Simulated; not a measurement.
A plane-wave DFT run (scalar-relativistic PAW potentials unless the input names others): input and command.

```yaml
crystal:
  lattice:
    - [10.33697152, -1.5e-07, -0.01238773]
    - [-1.5e-07, 10.33697893, -0.00025102]
    - [-3.10544535, -1.03378608, 3.63900146]
  atoms:
    - { symbol: Cu, position: [0.0, 0.0, 0.0] }
    - { symbol: Cu, position: [0.2, 0.4, 0.0] }
    - { symbol: Cu, position: [0.4, 0.8, 0.0] }
    - { symbol: Cu, position: [0.6, 0.2, 0.0] }
    - { symbol: Cu, position: [0.8, 0.6, 0.0] }
basis:
  ecutwfc: 420
kpoints:
  mp_grid: { grid: [7, 7, 18] }
hamiltonian:
  xc: pbe
scf:
  occupations: { method: gaussian, width: 0.1 }
  max_iter: 80
output:
  forces: true
  eigenvalues: true
  stress: true
```

```bash
dft run input.yaml --threads 8 --pin off --max-ram 20480MiB --backend cpu --events-out ev --progress --plain --runs-dir out
```

Abridged log:
```
Basis set: ecut = 420 eV, 7593 PW (Γ), exchange–correlation on 144×144×72 points (8 copies of the dense FFT grid, shifted against one another)
Bands: 57, of which v1, the nominal top of the filled ones, is band 48 counted from 1 (47 counted from 0)
Symmetry: 10 space group operations
k-points: 442 of 882
SCF iter   1: F=—  HF=-33109.495336 eV  |F-HF|=—  |Δ(HF+E_count)|=         —  Δρ=1.31e-3  dr2=4.60e-3  ethr=1.77e-3  ⟨swp⟩=7.3  Hψ=89381  notcnv=0  defer=76
SCF iter   2: F=—  HF=-33109.510203 eV  |F-HF|=—  |Δ(HF+E_count)|=   1.49e-2  Δρ=3.10e-3  dr2=2.44e-2  ethr=4.84e-6  ⟨swp⟩=2.0  Hψ=53265  notcnv=0  defer=656
SCF iter   3: F=—  HF=-33109.505372 eV  |F-HF|=—  |Δ(HF+E_count)|=   4.83e-3  Δρ=1.27e-3  dr2=3.25e-3  ethr=4.84e-6  ⟨swp⟩=2.0  Hψ=45387  notcnv=0  defer=656
SCF iter   4: F=—  HF=-33109.505255 eV  |F-HF|=—  |Δ(HF+E_count)|=   1.17e-4  Δρ=1.43e-4  dr2=6.84e-5  ethr=3.42e-6  ⟨swp⟩=2.0  Hψ=36423  notcnv=0  defer=656
SCF iter   5: F=—  HF=-33109.505398 eV  |F-HF|=—  |Δ(HF+E_count)|=   1.42e-4  Δρ=1.99e-5  dr2=3.07e-6  ethr=7.20e-8  ⟨swp⟩=2.0  Hψ=36645  notcnv=0  defer=656
SCF iter   6: F=-33109.505400 eV  HF=-33109.505400 eV  |F-HF|=6.77e-8  |Δ(HF+E_count)|=   2.85e-6  Δρ=2.82e-6  dr2=5.87e-8  ethr=1.05e-10  ⟨swp⟩=8.6  Hψ=113430  notcnv=0
SCF 1 converged in 6 iterations: F = -33109.505400 eV  dr2 = 5.87e-8
SCF converged after 6 iterations
Free energy (F): -33109.505400 eV
Harris-Foulkes:  -33109.505400 eV  (|F-HF|=6.77e-8)
Internal energy: -33109.462951 eV  (E = F + TS)
E sigma→0 (E₀):  -33109.484175 eV
Entropy (-TS):   -0.042450 eV (-8.490 meV/atom)
Fermi energy:    -1.254873 eV
--- Forces (eV/Å), atoms counted from 1 ---
  atom   1  Cu     0.00000000     0.00000000     0.00000000
  atom   2  Cu     0.00000000     0.00000000     0.00000000
  atom   3  Cu     0.00000000     0.00000000     0.00000000
  atom   4  Cu     0.00000000     0.00000000     0.00000000
  atom   5  Cu     0.00000000     0.00000000     0.00000000
--- Stress (GPa, compression-positive) ---
       -1.803812       0.000003      -0.009239
        0.000003      -1.803681       0.000633
       -0.009239       0.000633      -1.601511
  P = ⅓ Tr σ = -1.7363 GPa (-17.363 kbar)
```

Question: The run was meant for a cell not far from equilibrium. What is wrong with this input?

Answer: The fault is a lattice typed in bohr (lattice vectors times 1.890). Setting it back cures it. The run converged all the same, with an energy at zero smearing 3.2 eV/atom above the reference's, pressure -1.74 GPa, largest force 0.000 eV/Å, no gap on the mesh, so convergence alone doesn't show that an input is right. A reference run of the cell with lattice vectors 5.4701 0.0000 -0.0066; 0.0000 5.4701 -0.0001; -1.6433 -0.5471 1.9257 Å and the atoms in their places converged, and the end of its own relaxation has pressure 6.45 GPa, largest force 0.000 eV/Å, no gap on the mesh (its cell was held, or driven to that pressure on purpose).

The run took 17 s on 8 threads of AMD EPYC 9R45 96-Core Processor (Zen 5), on a shared host, peak memory 5.4 GiB.